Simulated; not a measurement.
# Density of states of Li

```
CELL_PARAMETERS angstrom
3.01480 0.00000 0.00000
-1.50740 2.61089 0.00000
0.00000 0.00000 5.10832
ATOMIC_POSITIONS crystal
Li 0.33333 0.66667 0.25000
Li 0.66667 0.33333 0.75000
```

The conventional cell has a = 3.015 Å, b = 3.015 Å, c = 5.108 Å, α = 90.00°, β = 90.00°, γ = 120.00°. Li (atom 1) is surrounded by 12 Li at 3.01 to 3.09 Å.

Structure from Materials Project entry mp-10173 (possibly hypothetical), not relaxed further.

All numbers below come from an electronic-structure code, DFT, r2SCAN, all-electron LAPW, scalar-relativistic.

Settings: a Γ-centred 14×14×7 k mesh, Fermi–Dirac smearing of 0.05 eV, basis error target 1 meV/atom, no spin polarisation.

States per eV and cell, averaged over 0.4 eV, from -3.8 to 3.2 eV, with energies (bin centres) from the Fermi level; empty bins are left out. 

```json
{"E (eV)": "-3.7", "total": "0.15"}
{"E (eV)": "-3.3", "total": "0.28"}
{"E (eV)": "-2.9", "total": "0.39"}
{"E (eV)": "-2.5", "total": "0.41"}
{"E (eV)": "-2.1", "total": "0.50"}
{"E (eV)": "-1.7", "total": "0.55"}
{"E (eV)": "-1.3", "total": "0.61"}
{"E (eV)": "-0.9", "total": "0.67"}
{"E (eV)": "-0.5", "total": "0.76"}
{"E (eV)": "-0.1", "total": "0.91"}
{"E (eV)": "0.3", "total": "0.88"}
{"E (eV)": "0.7", "total": "0.80"}
{"E (eV)": "1.1", "total": "0.81"}
{"E (eV)": "1.5", "total": "0.84"}
{"E (eV)": "1.9", "total": "0.68"}
{"E (eV)": "2.3", "total": "0.52"}
{"E (eV)": "2.7", "total": "0.19"}
{"E (eV)": "3.1", "total": "0.27"}
```

The run behind this (2 atoms in its input) needed 1.9 s (wall time) on one thread of Intel Xeon 6975P-C (Granite Rapids), with a peak memory of 0.25 GiB. Command: `dft run input.yaml --threads 1 --pin off --max-ram 2048MiB --backend cpu --events-out ev --progress --plain --runs-dir out`. The host was shared, and the program was a development build.
